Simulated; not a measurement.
MnI2 under changes of volume

One of the cells (34.071 Å³/atom); the others are scaled copies at fixed shape and fractional positions:

```
CELL_PARAMETERS angstrom
4.16000 0.00000 0.00000
-2.08000 3.60267 0.00000
0.00000 0.00000 6.82000
ATOMIC_POSITIONS crystal
I 0.66667 0.33333 0.75000
I 0.33333 0.66667 0.25000
Mn 0.00000 0.00000 0.00000
```

* Program: an electronic-structure code
* Functional: r2SCAN
* Potentials or basis: built-in PAW
* Cutoff: 500 eV (not typed: the program's choice for these potentials)
* k mesh: 7 × 7 × 4
* Occupations: fermi-dirac, width 0.05 eV
* Spin: collinear spin, ferromagnetic start
* Starting moments: [0.0, 0.0, 4.0] μB

```csv
volume (Å³/atom),energy over the lowest point (meV/atom),pressure (GPa),gap on the mesh (eV),largest force (eV/Å)
32.026,?,?,?,?
32.708,2.13,0.9,1.99,0.169
33.389,0.00,0.1,2.06,0.268
34.071,0.96,-0.6,2.13,0.359
34.752,4.68,-1.2,2.20,0.444
35.433,10.87,-1.7,2.25,0.522
36.115,19.28,-2.2,2.31,0.594
```

Question: What does the run at 32.026 Å³/atom give?

Answer: Energy over the lowest point 7.71 meV/atom; pressure 1.7 GPa; gap on the mesh 1.91 eV; largest force 0.063 eV/Å.

Worked out: A Birch-Murnaghan fit of order 3 (a polynomial in V^(-2/3)) to the other rows has its minimum at 33.51 Å³/atom with B0 = V·E''(V) = 35 GPa and B' = 4.5 at fixed shape and positions, which overstates the stiffness. It gives 7.72 meV/atom at 32.026 Å³/atom, against the run's 7.71, and -dE/dV = 1.8 GPa, against 1.7. A parabola through the other rows of the gap, of slope 3.84 eV per unit of ln V there, extrapolates to 1.91 eV, against the run's 1.91.

Energies are extrapolated to zero smearing.

Caveats: the magnetic or orbital state may not be the lowest; odd divisions of the mesh miss points on the zone boundary, where band edges often lie, so the gap on the mesh can be too wide; spin-orbit coupling is left out, which moves the levels of the heavy elements; the cell's inner coordinates are idealised or old, which leaves forces on the atoms; the PAW data sets come from PBE, with cores solved anew for the run's functional, which leaves a small shift of forces and pressure.

A mesh can miss the band edges.

Run times: 7 timed runs behind this (r2SCAN single point; inputs of 3 atoms) took 18 to 28 s of wall time each (median 23 s), on 2 threads of Intel Xeon at 2.7 GHz. Launch command: `dft run input.yaml --threads 2 --pin off --max-ram 5632MiB --backend cpu --events-out ev --progress --plain --runs-dir out`. The hosts were shared, so the times are rough. The program was a development build.
